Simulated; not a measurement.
**Run on MnAu (P4/mmm) — total moment held at 5.24 μB**

Computed with DFT, PBE, all-electron PAW with datasets made for the crystal, scalar-relativistic.

Command: `dft run input.yaml --threads 1 --pin off --max-ram 3072MiB --backend cpu --events-out ev --progress --plain --runs-dir out`

```yaml
crystal:
  lattice:
    - [3.188725, 0.0, 0.0]
    - [0.0, 3.188725, 0.0]
    - [0.0, 0.0, 3.309863]
  atoms:
    - { symbol: Mn, position: [0.5, 0.5, 0.5], spin: 5.24 }
    - { symbol: Au, position: [0.0, 0.0, 0.0] }
magnetization:
  spin_polarized: true
  initial_magnetization: 5.24
  spin_locking: { lock_magnetization: hard }
kpoints:
  mp_grid: { grid: [10, 10, 10] }
scf:
  occupations: { method: fermi_dirac, width: 0.03 }
  lower_state_search: "off"
hamiltonian:
  xc: pbe
  pseudopotentials: { kind: all_electron, datasets: crystal }
output:
  forces: true
  stress: true
  eigenvalues: false
```

Log:

```
settings of this run that can trade accuracy for cost: output.eigenvalues: false. Do not mix this run's numbers with those of runs without the same settings; the input reference describes each key
hamiltonian.pseudopotentials.datasets: crystal makes datasets for this crystal and solves the spheres of its atoms anew in each pass: cutoff 260.0 eV, the density's 1040.0 eV; for an error of 0.50 meV an atom under PBE, 1.0 meV for the cell; an energy difference from a run of another recipe may be off by several times the error for the cell, under r2SCAN by more, where some 0.1 meV an atom stays a …
Engine: dft
Pseudopotentials: kind: all_electron
Pseudopotential: Mn, paw, valence charge 15, recommended cutoff 260 eV (normal), crystal/all_electron/pbe/scalar/gaussian/Mn, Koelling and Harmon's equation, gaussian nucleus
Pseudopotential: Au, paw, valence charge 19, recommended cutoff 260 eV (normal), crystal/all_electron/pbe/scalar/gaussian/Au, Koelling and Harmon's equation, gaussian nucleus
Functional definition: PBE
  parameter kappa = 0.804
  parameter beta = 0.06672455060314922
  exchange = pbe_x(kappa = kappa, mu = beta*pi^2/3)
  correlation = pbe_c(beta = beta)
Crystal: 2 atoms, lattice volume = 33.655 Å³
Basis set: ecut = 260 eV, 321 PW (Γ), exchange–correlation on 36×36×36 points (8 copies of the dense FFT grid, shifted against one another)
Bands: 24, of which v1, the nominal top of the filled ones, is band 17 counted from 1 (16 counted from 0)
Symmetry: 16 space group operations
Space group: P4/mmm (ITA 123), of the structure as read, at distance tolerance 3.2e-5 Å
Magnetic group: BNS 123.339 (UNI 999), of the structure as read, at distance tolerance 3.2e-5 Å
k-points: 126 of 1000
Non-local potential: Mn, projectors of the file, l = 0: 3, l = 1: 2, l = 2: 2
Non-local potential: Au, projectors of the file, l = 0: 3, l = 1: 2, l = 2: 2
PAW form: soft (Blöchl's): semilocal exchange-correlation on the pseudo side does not see the compensation charge
PAW one-centre angular grid: Mn, 590 points (default); XC on its mesh's 1939 points in the sphere
PAW one-centre angular grid: Au, 590 points (default); XC on its mesh's 1815 points in the sphere
Initial density: superposition of atomic densities (chi_scale 0.1, normalization cell, long waves kept (reshape's long-wave potential 0.00 eV rms))
Starting moments: Σ|m| = 5.24 μB on 1 of 2 sites
Initial wavefunctions: pseudopotential atomic-orbital guess
Functional: x = pbe(κ = 0.804, μ = 0.2195149727645171), c = pbe(β = 0.06672455060314922)
iter 1 solved again at ethr=1.00e-1 eV; its pass at ethr=1.00e-1 eV (dr2=4.42e1 eV) is discarded
SCF iter   1: F=—  HF=-548756.591565 eV  |F-HF|=—  |Δ(HF+E_count)|=         —  Δρ=2.32e-1 (↑7.95e-2 ↓2.32e-1)  dr2=4.45e1  dr2_m=2.80e0  M=5.240 μB ∫|m|=5.240 μB  β_m=0.30  ethr=1.00e-1  ⟨swp⟩=2.1  Hψ=29055  notcnv=0
preconditioner: auto → none  [metal: Δε(μ)=0.002 eV  Ē_g=7.691 eV  σ=0.030 eV  W_gap=0.02  n_scr=6 (ndim 8)  ℏωp=27.2 eV  f_vac=0.000  D(μ)=2.37/eV (n_scr^D=26)  sad-step TF]
SCF iter   2: F=—  HF=-548752.847095 eV  |F-HF|=—  |Δ(HF+E_count)|=    3.74e0  Δρ=5.81e-2 (↑5.81e-2 ↓5.71e-2)  dr2=4.56e0  dr2_m=1.94e-1  M=5.240 μB ∫|m|=5.240 μB  β_m=0.36  ethr=1.00e-1  ⟨swp⟩=2.0  Hψ=12096  notcnv=0
SCF iter   3: F=—  HF=-548751.926602 eV  |F-HF|=—  |Δ(HF+E_count)|=   9.20e-1  Δρ=2.40e-2 (↑1.53e-2 ↓2.40e-2)  dr2=8.85e-1  dr2_m=1.78e-2  M=5.240 μB ∫|m|=5.240 μB  β_m=0.39  ethr=1.34e-2  ⟨swp⟩=3.0  Hψ=14135  notcnv=0  defer=1
SCF iter   4: F=—  HF=-548752.026335 eV  |F-HF|=—  |Δ(HF+E_count)|=   9.97e-2  Δρ=1.34e-2 (↑1.05e-2 ↓1.34e-2)  dr2=1.02e-1  dr2_m=1.44e-2  M=5.240 μB ∫|m|=5.240 μB  β_m=0.55  ethr=2.60e-3  ⟨swp⟩=3.1  Hψ=13934  notcnv=0  defer=3
SCF iter   5: F=—  HF=-548752.396010 eV  |F-HF|=—  |Δ(HF+E_count)|=   3.70e-1  Δρ=1.26e-2 (↑5.54e-3 ↓1.26e-2)  dr2=1.30e-1  dr2_m=6.55e-3  M=5.240 μB ∫|m|=5.240 μB  β_m=0.77  ethr=3.01e-4  ⟨swp⟩=3.2  Hψ=13974  notcnv=0  defer=9
iter 6 solved again at ethr=6.06e-6 eV; its pass at ethr=3.01e-4 eV (dr2=2.06e-3 eV) is discarded
SCF iter   6: F=—  HF=-548752.413572 eV  |F-HF|=—  |Δ(HF+E_count)|=   1.76e-2  Δρ=2.21e-3 (↑1.66e-3 ↓2.21e-3)  dr2=2.12e-3  dr2_m=7.21e-4  M=5.240 μB ∫|m|=5.240 μB  β_m=0.77  ethr=6.06e-6  ⟨swp⟩=2.0  Hψ=25949  notcnv=0  defer=4
SCF iter   7: F=—  HF=-548752.412725 eV  |F-HF|=—  |Δ(HF+E_count)|=   8.47e-4  Δρ=8.44e-4 (↑4.81e-4 ↓8.44e-4)  dr2=1.66e-4  dr2_m=1.15e-4  M=5.240 μB ∫|m|=5.240 μB  β_m=0.84  ethr=6.06e-6  ⟨swp⟩=3.0  Hψ=13347  notcnv=0
SCF iter   8: F=—  HF=-548752.412825 eV  |F-HF|=—  |Δ(HF+E_count)|=   9.99e-5  Δρ=6.64e-4 (↑7.51e-5 ↓6.64e-4)  dr2=2.69e-4  dr2_m=3.36e-5  M=5.240 μB ∫|m|=5.240 μB  β_m=0.84  ethr=4.88e-7  ⟨swp⟩=2.8  Hψ=13357  notcnv=0  defer=1
SCF iter   9: F=—  HF=-548752.412785 eV  |F-HF|=—  |Δ(HF+E_count)|=   3.99e-5  Δρ=2.84e-4 (↑5.36e-5 ↓2.84e-4)  dr2=4.14e-5  dr2_m=7.48e-6  M=5.240 μB ∫|m|=5.240 μB  β_m=0.92  ethr=4.88e-7  ⟨swp⟩=2.4  Hψ=10618  notcnv=0  defer=1
SCF iter  10: F=—  HF=-548752.412779 eV  |F-HF|=—  |Δ(HF+E_count)|=   5.45e-6  Δρ=3.76e-5 (↑1.97e-5 ↓3.76e-5)  dr2=1.48e-6  dr2_m=4.08e-8  M=5.240 μB ∫|m|=5.240 μB  β_m=0.83  ethr=1.22e-7  ⟨swp⟩=2.6  Hψ=10869  notcnv=0  defer=1
SCF iter  11: F=—  HF=-548752.412780 eV  |F-HF|=—  |Δ(HF+E_count)|=   5.13e-7  Δρ=9.62e-6 (↑2.15e-6 ↓9.62e-6)  dr2=7.85e-8  dr2_m=4.56e-9  M=5.240 μB ∫|m|=5.240 μB  β_m=0.80  ethr=4.35e-9  ⟨swp⟩=3.0  Hψ=11945  notcnv=0  defer=1
SCF iter  12: F=-548752.412780 eV  HF=-548752.412780 eV  |F-HF|=1.16e-10  |Δ(HF+E_count)|=   1.42e-8  Δρ=7.92e-7 (↑6.07e-7 ↓7.92e-7)  dr2=1.28e-10  dr2_m=1.30e-10  M=5.240 μB ∫|m|=5.240 μB  ethr=2.31e-10  ⟨swp⟩=2.6  Hψ=10756  notcnv=0  defer=1
SCF 1 converged in 12 iterations: F = -548752.412780 eV  dr2 = 1.28e-10
  Residual-converged pass: ⟨swp⟩=2.5  Hψ=9712  notcnv=0  max |occ|·‖R‖ = 5.3e-6 eV (tolerance 5.3e-6 eV)  dr2=1.19e-10  dr2_m=1.29e-10  dr2_onsite=3.48e-10  max |Δocc| = 2.3e-10
  greatest PAW one-centre occupation: 1.021 electrons in one spin orbital (limit 2), on the Mn atom at site 0 (counted from 0), in its partial waves of l = 1
SCF converged after 12 iterations
Stability checked in part: among states of this total moment the steps that led to this state did not find it unstable. No probe was made; neither looks for a lower state of another moment (fixed_total_moment; see scf.lower_state_search)
Magnetization: 5.2400 μB (19.6200 up, 14.3800 down)
Absolute magnetization: 5.2400 μB (∫|ρ↑−ρ↓|)
Spin contamination: -0.0761 ħ² per cell (⟨S²⟩ above its minimum at these occupations)
Per-site moments (μB) at R_I (Å): [(4.442735549584518, 1.1537310003580281), (0.3548929749398132, 1.1537310003580281)]
Free energy (F): -548752.412780 eV
Harris-Foulkes:  -548752.412780 eV  (|F-HF|=1.16e-10)
Internal energy: -548752.410697 eV  (E = F + TS)
E sigma→0 (E₀):  -548752.411739 eV
Entropy (-TS):   -0.002083 eV (-1.041 meV/atom)
Past the cutoff: the bands carry plane waves up to 1.75 times it, of which those up to 1.5 times it add -0.000685 eV an atom, each by itself; the spheres take 0.000361 eV an atom off the energy for waves past 1.75 times it
By the cutoff:   a pressure is off by up to 0.008 GPa (1.2 times the spheres' own share and the shells' term, over an atom's volume, and 0.004 GPa: a bound that held against runs at twice the plane waves)
Past the cutoffs: a stress includes 0.0016 GPa for waves and charges beyond them, in addition to the slope of what the spheres take
In the spheres:  the bands' charges fall short by 2.1e-6 e at most (sound up to 1e-3)
Fermi energy:    20.047662 (↑ 21.245456, ↓ 18.849867) eV
--- Per-component energies (eV) ---
  E_band       = -412.671650
  E_kinetic    = 299.180301
  E_local      = -2599.759217  (includes V_loc(G=0)·N_el)
  E_nonlocal   = -241.881986
  E_hartree    = 1359.197575
  E_xc         = -104.900996
  E_vxc        = -136.283700  (∫ρ·V_xc dr)
  E_paw        = -552364.788811  (= ΣΔE_a)
  E_vpaw       = -10079.810584  (= ΣTr[D̂ρ^β])
  E_ewald      = -4726.945689
  E_smearing   = -0.002083  (= −TS)
  E_closure    = 9627.488126  (closes the sum)
  Σ components = -548752.412780   (vs F -548752.412780, Δ=0.00e0)
  The terms above E_closure are by the made datasets' own strengths, without shells solved beside the bands.
--- Forces (eV/Å), atoms counted from 1 ---
  atom   1  Mn    -0.00000000    -0.00000000     0.00000000
  atom   2  Au     0.00000000     0.00000000     0.00000000
  max |Σ_I F_I| component: 2.37e-30 eV/Å
--- Stress (GPa, compression-positive) ---
        7.414358       0.000000       0.000000
        0.000000       7.414358       0.000000
        0.000000       0.000000       6.732630
  P = ⅓ Tr σ = 7.1871 GPa (71.871 kbar)
settings of this run that can trade accuracy for cost: output.eigenvalues: false. Do not mix this run's numbers with those of runs without the same settings; the input reference describes each key
```

Site moments (μB): Mn1 4.44, Au2 0.35. Cell moment 5.24 μB.

The magnetic group in the log treats spin as a scalar label, without spin–orbit coupling.

The runs typed with the search for lower states off end where their start leads. Spin–orbit coupling is left out although heavy atoms are present. None of this fixes the real material's magnetic order: only patterns that fit the cell were computed, at zero temperature, with a functional that can overstate moments.

It took 35 s on 1 thread of Arm Neoverse V1 (shared host), peak memory 0.8 GiB.
